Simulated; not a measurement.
# SiS2: properties at the relaxed cell

An exercise on one series of results from a longer session: the logs are not shown, and one member is left open.

Computed with an electronic-structure code (DFT PBEsol, scalar-relativistic, plane waves, PAW, unless a step's input says otherwise).

1 further run of the same task is left out (set aside as unsound or not needed). Runs told in other sessions of the task aren't counted.

### The structure to begin with

It takes space group I-42d (No. 122, tetragonal). The conventional cell has a = 5.500 Å, b = 5.500 Å, c = 8.608 Å, α = 90.00°, β = 90.00°, γ = 90.00°. Si (site symmetry -4) has 4 S at 2.14 Å in its first shell of neighbours. S (site symmetry 2) is surrounded by 2 Si at 2.14 Å.

Structure file:

```cif
data_structure
_symmetry_space_group_name_H-M 'P 1'
_symmetry_Int_Tables_number 1
_cell_length_a 5.8010
_cell_length_b 5.8010
_cell_length_c 5.8010
_cell_angle_alpha 123.403
_cell_angle_beta 123.403
_cell_angle_gamma 84.200
_cell_volume 130.20
loop_
_atom_site_label
_atom_site_type_symbol
_atom_site_fract_x
_atom_site_fract_y
_atom_site_fract_z
_atom_site_occupancy
Si1 Si 0.00000 0.00000 0.00000 1
Si2 Si 0.75000 0.25000 0.50000 1
S1 S 0.37500 0.35029 0.47529 1
S2 S 0.64971 0.12500 0.02471 1
S3 S 0.87500 0.89971 0.52471 1
S4 S 0.10029 0.62500 0.97529 1
```

This cell was relaxed beforehand with the same method: volume 21.70 Å³/atom, gap on the mesh 2.90 eV.

Set-up of the first run:

The input, input.yaml:

```yaml
crystal:
  lattice:
    - [-2.7222457741, 2.7222457741, 4.2607158941]
    - [2.7222457741, -2.7222457741, 4.2607158941]
    - [2.7222457741, 2.7222457741, -4.2607158941]
  atoms:
    - { symbol: Si, position: [0.0, 0.0, 0.0] }
    - { symbol: Si, position: [0.75, 0.25, 0.5] }
    - { symbol: S, position: [0.375, 0.3502909787, 0.4752909787] }
    - { symbol: S, position: [0.6497090213, 0.125, 0.0247090213] }
    - { symbol: S, position: [0.875, 0.8997090213, 0.5247090213] }
    - { symbol: S, position: [0.1002909787, 0.625, 0.9752909787] }
basis:
  ecutwfc: 420
kpoints:
  mp_grid: { grid: [6, 6, 6] }
hamiltonian:
  xc: pbesol
scf:
  occupations: { method: gaussian, width: 0.02 }
output:
  forces: true
  stress: true
  eigenvalues: true
relax:
  adjacent_minimum: "off"
  f_tol: 0.01
  max_steps: 30
  cell: { stress_tol: 0.1, fix: [volume] }
```

On the command line:

```
$ dft run input.yaml --threads 1 --pin off --max-ram 2560MiB --backend cpu --events-out ev --progress --plain --runs-dir out
```

Among the steps run: The cell scaled to 0.97 of its volume; Volume × 1.03; Point at V/V0 = 0.94; Point at V/V0 = 1.06; Volume × 0.91; Volume × 1.10; Point at V/V0 = 0.88.

One table of the session follows, with a row left open; its other results are not shown here.

It belongs to the step «Fit of the equation of state». 

```
volume (Å³/atom)  energy above the lowest point (meV/atom)  pressure (GPa)  gap on the mesh (eV)
          19.097                                      30.8            4.21                  2.19
          19.748                                      16.5            2.93                  2.36
          20.399                                       7.0            1.82                  2.55
          21.050                                       1.7            0.89                  2.75
          21.701                                       0.0            0.01                  2.90
          22.352                                         ?               ?                     ?
          23.003                                       5.6           -1.31                  3.17
          23.871                                      14.4           -1.94                  3.33
```

Q: Estimate the row for volume (Å³/atom) = 22.352 from the others.

Worked estimate for «energy above the lowest point (meV/atom)». A straight line through the neighbours (21.701, 0.0) and (23.003, 5.6) gives 0.0 + (5.6 − 0.0) × (22.352 − 21.701) / (23.003 − 21.701) = 2.8; a parabola fitted to 4 rows on both sides gives 1.5.

As computed: energy above the lowest point (meV/atom): 1.5; pressure (GPa): -0.72; gap on the mesh (eV): 3.04. In «energy above the lowest point (meV/atom)» the line misses by +1.3 and the parabola by 0.0.
